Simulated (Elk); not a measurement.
# Bi2Te3 (Tellurobismuthite) (R-3m) in Elk: a series of runs

Aim: see how the results for Bi2Te3 (Tellurobismuthite) move with the level of theory and the settings. Levels: PBEsol, LDA, PBE, TB-mBJ. Tasks: band structure.

Everything below comes from runs of Elk 11.2.3 (patched build). Logs are shortened: lines on timing, memory, paths and dates and some standing lists are left out, and cuts for length are marked.

**What was measured.**

From “Vacancy and Antisite-Induced Ferromagnetism in Liquid-Phase Exfoliated Bi2Te3”, 2024, arxiv:2412.10539, for a bulk crystal of Bi2Te3: band gap 0.17 eV.

The runs below are set against these values where they give the same quantity.

## (1) The structure

The structure is trigonal, space group R-3m (No. 166). The conventional cell has a = 4.386 Å, b = 4.386 Å, c = 30.497 Å, α = 90.00°, β = 90.00°, γ = 120.00°. Bi (site symmetry 3m) is surrounded by 6 Te at 3.07 to 3.25 Å. Te (site symmetry 3m) is surrounded by 3 Bi at 3.07 Å. Around Te (site symmetry -3m) lie 6 Bi at 3.25 Å.

## (2) Band structure, PBEsol

Input file elk.in:

```
tasks
  0
  21

xctype
  22

rgkmax
  8.0

gmaxvr
  14.0

lmaxapw
  10

lmaxo
  10

nrmtscf
  1.5

nempty
  8

epspot
  1e-06

epsengy
  1e-05

maxscl
  120

stype
  3

swidth
  0.001837466

tforce
  .true.

plot1d
  3 80
  0.0 0.0 0.0
  0.5 0.0 0.0
  0.5 0.1770083925 -0.1770083925

sppath
  './'

avec
  4.14416939130 2.39263731357 19.21032587430
  -4.14416939130 2.39263731357 19.21032587430
  0.00000000000 -4.78527462734 19.21032587430

atoms
  2
  'Bi.in'
  2
  0.6000000000 0.6000000000 0.6000000000   0.000 0.000 0.000
  0.4000000000 0.4000000000 0.4000000000   0.000 0.000 0.000
  'Te.in'
  3
  0.7905000000 0.7905000000 0.7905000000   0.000 0.000 0.000
  0.2095000000 0.2095000000 0.2095000000   0.000 0.000 0.000
  0.0000000000 0.0000000000 0.0000000000   0.000 0.000 0.000

ngridk
  7 7 7
```

Input file Bi.in:

```
 'Bi'                                       : spsymb
 'bismuth'                                  : spname
  -83.0000                                  : spzn
   380947.9285                              : spmass
  0.219529E-06    2.8000    49.7254    700    : rminsp, rmt, rmaxsp, nrmt
  24                                        : nstsp
   1   0   1   2.00000  T                   : nsp, lsp, ksp, occsp, spcore
   2   0   1   2.00000  T
   2   1   1   2.00000  T
   2   1   2   4.00000  T
   3   0   1   2.00000  T
   3   1   1   2.00000  T
   3   1   2   4.00000  T
   3   2   2   4.00000  T
   3   2   3   6.00000  T
   4   0   1   2.00000  T
   4   1   1   2.00000  T
   4   1   2   4.00000  T
   4   2   2   4.00000  T
   4   2   3   6.00000  T
   4   3   3   6.00000  T
   4   3   4   8.00000  T
   5   0   1   2.00000  T
   5   1   1   2.00000  T
   5   1   2   4.00000  T
   5   2   2   4.00000  F
   5   2   3   6.00000  F
   6   0   1   2.00000  F
   6   1   1   1.00000  F
   6   1   2   2.00000  F
   1                                        : apword
    0.1500   0  F                           : apwe0, apwdm, apwve
   0                                        : nlx
   5                                        : nlorb
   0   2                                    : lorbl, lorbord
    0.1500   0  F                           : lorbe0, lorbdm, lorbve
    0.1500   1  F
   1   2                                    : lorbl, lorbord
    0.1500   0  F                           : lorbe0, lorbdm, lorbve
    0.1500   1  F
   2   2                                    : lorbl, lorbord
    0.1500   0  F                           : lorbe0, lorbdm, lorbve
    0.1500   1  F
   2   2                                    : lorbl, lorbord
    0.1500   0  F                           : lorbe0, lorbdm, lorbve
   -0.9498   0  T
   0   2                                    : lorbl, lorbord
    0.1500   0  F                           : lorbe0, lorbdm, lorbve
   -0.5393   0  T
```

Input file Te.in:

```
 'Te'                                       : spsymb
 'tellurium'                                : spname
  -52.0000                                  : spzn
   232600.5708                              : spmass
  0.277350E-06    2.6000    40.9670    600    : rminsp, rmt, rmaxsp, nrmt
  17                                        : nstsp
   1   0   1   2.00000  T                   : nsp, lsp, ksp, occsp, spcore
   2   0   1   2.00000  T
   2   1   1   2.00000  T
   2   1   2   4.00000  T
   3   0   1   2.00000  T
   3   1   1   2.00000  T
   3   1   2   4.00000  T
   3   2   2   4.00000  T
   3   2   3   6.00000  T
   4   0   1   2.00000  T
   4   1   1   2.00000  T
   4   1   2   4.00000  T
   4   2   2   4.00000  F
   4   2   3   6.00000  F
   5   0   1   2.00000  F
   5   1   1   2.00000  F
   5   1   2   2.00000  F
   1                                        : apword
    0.1500   0  F                           : apwe0, apwdm, apwve
   0                                        : nlx
   5                                        : nlorb
   0   2                                    : lorbl, lorbord
    0.1500   0  F                           : lorbe0, lorbdm, lorbve
    0.1500   1  F
   1   2                                    : lorbl, lorbord
    0.1500   0  F                           : lorbe0, lorbdm, lorbve
    0.1500   1  F
   2   2                                    : lorbl, lorbord
    0.1500   0  F                           : lorbe0, lorbdm, lorbve
    0.1500   1  F
   2   2                                    : lorbl, lorbord
    0.1500   0  F                           : lorbe0, lorbdm, lorbve
   -1.5022   0  T
   0   2                                    : lorbl, lorbord
    0.1500   0  F                           : lorbe0, lorbdm, lorbve
   -0.5594   0  T
```

Potentials or basis: APW+lo.

On the command line:

```
$ OMP_NUM_THREADS=8 elk
```

INFO.OUT:

```text
┌─────────────────────────┐
│ Elk code version 11.2.3 │
└─────────────────────────┘

All units are atomic (Hartree, Bohr, etc.)

┌─────────────────────────────────────────────────┐
│ Ground-state run starting from atomic densities │
└─────────────────────────────────────────────────┘

Lattice vectors :
   4.144169391       2.392637314       19.21032587
  -4.144169391       2.392637314       19.21032587
   0.000000000      -4.785274627       19.21032587

Reciprocal lattice vectors :
  0.7580753480      0.4376750062      0.1090244443
 -0.7580753480      0.4376750062      0.1090244443
 -0.8116614633E-17 -0.8753500125      0.1090244443

Unit cell volume      :    1142.879263
Brillouin zone volume :   0.2170397360

Muffin-tin inner radius fraction :   0.1000000000E-01

Nuclei treated as point charges

Species : 1 (Bi)
 parameters loaded from : Bi.in
 name : bismuth
 nuclear charge    :   -83.00000000
 electronic charge :    83.00000000
 atomic mass :    380947.9285
 muffin-tin radius :    2.800000000
 number of radial points in muffin-tin :   1049
 inner part over the whole radius :   0.9974849821E-02
 number on inner part of muffin-tin    :    761
 approximate nuclear radius :   0.1052171418E-03
 number of mesh points to nuclear radius :    412
 atomic positions (lattice), magnetic fields (Cartesian) :
  1 :   0.10000000  0.10000000  0.10000000    0.00000000  0.00000000  0.00000000
  2 :  -0.10000000 -0.10000000 -0.10000000    0.00000000  0.00000000  0.00000000

Species : 2 (Te)
 parameters loaded from : Te.in
 name : tellurium
 nuclear charge    :   -52.00000000
 electronic charge :    52.00000000
 atomic mass :    232600.5708
 muffin-tin radius :    2.600000000
 number of radial points in muffin-tin :    897
 inner part over the whole radius :   0.9944717976E-02
 number on inner part of muffin-tin    :    646
 approximate nuclear radius :   0.8944870508E-04
 number of mesh points to nuclear radius :    338
 atomic positions (lattice), magnetic fields (Cartesian) :
  1 :   0.29050000  0.29050000  0.29050000    0.00000000  0.00000000  0.00000000
  2 :  -0.29050000 -0.29050000 -0.29050000    0.00000000  0.00000000  0.00000000
  3 :   0.50000000  0.50000000  0.50000000    0.00000000  0.00000000  0.00000000

Total number of atoms per unit cell :    5
Total muffin-tin volume :    404.7711751
 ratio of muffin-tin to unit cell volume :   0.3541679234

Spin treatment :
 spin-unpolarised

Number of Bravais lattice symmetries :   12
Number of crystal symmetries         :   12
[... 142 lines left out ...]
   atom 1                    :    49.97411881     (  0.4087609320E-03)
   atom 2                    :    49.97411881     (  0.4087609320E-03)
   atom 3                    :    50.04453137     (  0.4097087416E-03)
 total in muffin-tins        :    311.8155200
 total calculated charge     :    321.9973721
 total charge                :    322.0000000
 error                       :   0.2627932099E-02

RMS change in Kohn-Sham potential (target) :   0.9981748810E-01 (  0.1000000000E-05)
Absolute change in total energy (target)   :   0.4361920381     (  0.1000000000E-04)

[... 13 loops left out; their totals and residuals stand in TOTENERGY.OUT and RMSDVS.OUT ...]

┌──────────────────┐
│ Loop number : 16 │
└──────────────────┘

Energies :
 Fermi                       :     0.20707927508219
 sum of occupied eigenvalues :     -39129.334299214
 electron kinetic            :      72026.700843824
 core electron kinetic       :      71225.424404462
 Coulomb                     :     -134254.85636909
 Coulomb potential           :     -109437.21301028
 nuclear-nuclear             :     -4853.3417626699
 electron-nuclear            :     -149441.15082156
 Madelung                    :     -79536.249863955
 xc potential                :     -1718.8221327596
 exchange                    :     -1284.6195459347
 correlation                 :     -21.008882597092
 electron entropic           :    -0.90237285104586E-05
 total energy                :     -63533.783962826
[... 11 lines left out ...]
 valence                     :    78.00000000
 interstitial                :    10.11776422
 muffin-tins (core leakage)
  species : 1 (Bi)
   atom 1                    :    81.07330642     (  0.6707122431E-03)
   atom 2                    :    81.07330642     (  0.6707122431E-03)
  species : 2 (Te)
   atom 1                    :    49.89355964     (  0.4005789826E-03)
   atom 2                    :    49.89355964     (  0.4005789826E-03)
   atom 3                    :    49.94850366     (  0.4024374737E-03)
 total in muffin-tins        :    311.8822358
 total calculated charge     :    321.9974551
 total charge                :    322.0000000
 error                       :   0.2544935398E-02

RMS change in Kohn-Sham potential (target) :   0.9881561101E-07 (  0.1000000000E-05)
Absolute change in total energy (target)   :   0.7132148312E-05 (  0.1000000000E-04)

Convergence targets achieved

┌──────────────────┐
│ Loop number : 17 │
└──────────────────┘

Energies :
 Fermi                       :     0.20707922054175
 sum of occupied eigenvalues :     -39129.334316767
 electron kinetic            :      72026.700825452
 core electron kinetic       :      71225.424392302
 Coulomb                     :     -134254.85636863
 Coulomb potential           :     -109437.21301326
 nuclear-nuclear             :     -4853.3417626699
 electron-nuclear            :     -149441.15081720
 Madelung                    :     -79536.249862000
 xc potential                :     -1718.8221289576
 exchange                    :     -1284.6195459422
 correlation                 :     -21.008882597019
 electron entropic           :    -0.90237210846769E-05
 total energy                :     -63533.783980742
[... 11 lines left out ...]
 valence                     :    78.00000000
 interstitial                :    10.11776398
 muffin-tins (core leakage)
  species : 1 (Bi)
   atom 1                    :    81.07330640     (  0.6707122493E-03)
   atom 2                    :    81.07330640     (  0.6707122493E-03)
  species : 2 (Te)
   atom 1                    :    49.89355980     (  0.4005789817E-03)
   atom 2                    :    49.89355980     (  0.4005789817E-03)
   atom 3                    :    49.94850362     (  0.4024374688E-03)
 total in muffin-tins        :    311.8822360
 total calculated charge     :    321.9974551
 total charge                :    322.0000000
 error                       :   0.2544935404E-02

┌──────────────────────────────┐
│ Self-consistent loop stopped │
└──────────────────────────────┘

Warning : core states of species 1 leak from the muffin-tin :   0.6707122493E-03

Warning : core states of species 2 leak from the muffin-tin :   0.4024374688E-03

Wrote STATE.OUT

Warning : forces can be off the total's slope at a low rgkmax or by a GGA

Forces :
 species :    1 (Bi)
  atom :    1
   Hellmann-Feynman          :     0.00000000   -0.00000000    0.18275414
   IBS                       :    -0.00000000    0.00000000   -0.18296558
   total force               :    -0.00000000    0.00000000   -0.00021144
   total magnitude           :     0.00021144
  atom :    2
   Hellmann-Feynman          :    -0.00000000    0.00000000   -0.18275414
   IBS                       :     0.00000000   -0.00000000    0.18296558
   total force               :     0.00000000   -0.00000000    0.00021144
   total magnitude           :     0.00021144
 species :    2 (Te)
  atom :    1
   Hellmann-Feynman          :     0.00000000   -0.00000000    0.51019939
   IBS                       :    -0.00000000    0.00000000   -0.51147074
   total force               :    -0.00000000    0.00000000   -0.00127135
   total magnitude           :     0.00127135
  atom :    2
   Hellmann-Feynman          :    -0.00000000    0.00000000   -0.51019939
   IBS                       :     0.00000000   -0.00000000    0.51147074
   total force               :     0.00000000   -0.00000000    0.00127135
   total magnitude           :     0.00127135
  atom :    3
   Hellmann-Feynman          :     0.00000000    0.00000000    0.00000000
   IBS                       :     0.00000000    0.00000000   -0.00000000
   total force               :     0.00000000    0.00000000   -0.00000000
   total magnitude           :     0.00000000
```

Run time: 80 s. Hardware: 8 threads of Intel Xeon 6975P-C (Granite Rapids), shared host; peak memory 1.2 GiB.

What came out:

| Item | Value |
| --- | --- |
| Free energy | -1728842.3356 eV |
| Largest force | 0.065 eV/Å |
| Band gap on the k mesh | 0.23 eV, direct |
| Band gap along the path | 0.23 eV, direct |

Forces in eV/Å, atoms in the order of the input:
```
Bi   0.000  0.000 -0.011
Bi   0.000  0.000  0.011
Te   0.000  0.000 -0.065
Te   0.000  0.000  0.065
Te   0.000  0.000  0.000
```

Levels at the corners of the path, in eV from the valence-band top:
```
point  band 35  band 36  band 37  band 38  band 39  band 40  band 41  band 42  band 43  band 44
    Γ    -1.70    -1.70    -0.86    -0.86     0.00     0.23     0.64     0.64     1.94     2.10
    L    -3.16    -2.91    -2.43    -0.91    -0.51     0.53     1.05     2.74     2.74     3.26
   B1    -3.47    -2.57    -1.96    -0.98    -0.78     1.17     1.43     2.52     3.23     4.19
```

Caveat: spin-orbit coupling is left out, which as a rule narrows the gap of such compounds by several tenths of an eV; forces at this basis size can be off by some per cent; some core charge leaks from the spheres.

(Continued in part 2 of 3.)
